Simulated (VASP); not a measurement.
The system is ErZn.

```xyz
2
Lattice="3.5079 0.0000 0.0000 0.0000 3.5079 0.0000 0.0000 0.0000 3.5079" Properties=species:S:1:pos:R:3 pbc="T T T"
Er    0.0000    0.0000    0.0000
Zn    1.7539    1.7539    1.7539
```

The cell comes from a database or a generator and needn't be the stable form of this composition.

| Item | Value |
| --- | --- |
| Program | VASP 6.6.1 |
| Task | single point |
| Functional | PBE |
| Potentials or basis | VASP PAW PBE potentials, release 64 (Er, Zn) |
| Cutoff | 520 eV |
| k mesh | 8 × 8 × 8 |
| Occupations | fermi-dirac, width 0.05 eV |
| Spin | collinear spin, ferromagnetic start |
| Starting moments | [3.0, 0.0] μB |

On this cell: pressure 3.5 GPa; largest force zero by symmetry; net moment 2.49 μB per cell; site moments Er +2.49; Zn -0.01 μB; band gap on the k mesh none (metal or under the smearing width).

The same run follows on a disturbed copy (atoms moved at random, drawn with an rms of 0.05 Å):

```
CELL_PARAMETERS angstrom
3.50790 0.00000 0.00000
0.00000 3.50790 0.00000
0.00000 0.00000 3.50790
ATOMIC_POSITIONS crystal
Er 0.99737 0.99381 0.00264
Zn 0.50451 0.50379 0.50258
```

What changes?

The energy (extrapolated to zero smearing) moves by +1.7 meV/atom; pressure 3.5 GPa; largest force 0.160 eV/Å; net moment 2.49 μB per cell; site moments Er +2.49; Zn -0.01 μB; band gap on the k mesh none (metal or under the smearing width).

Forces on the atoms (eV/Å):
```
Er   0.094  0.130 -0.001
Zn  -0.094 -0.130  0.001
```

Caveats: the magnetic or orbital state may not be the lowest; spin-orbit coupling is left out, which moves the levels of the heavy elements; without U or exact exchange the f levels are misplaced, which can close gaps and shift moments and volumes.

Run times: of two timed runs behind this (PBE single point; inputs of 2 atoms), the shorter needed 63 s of wall time and the longer 11 min, on one MPI rank of Intel Xeon 6975P-C (Granite Rapids). Launch command: `mpirun -np 1 vasp_std > vasp.out`. The hosts were shared, so the times are rough.
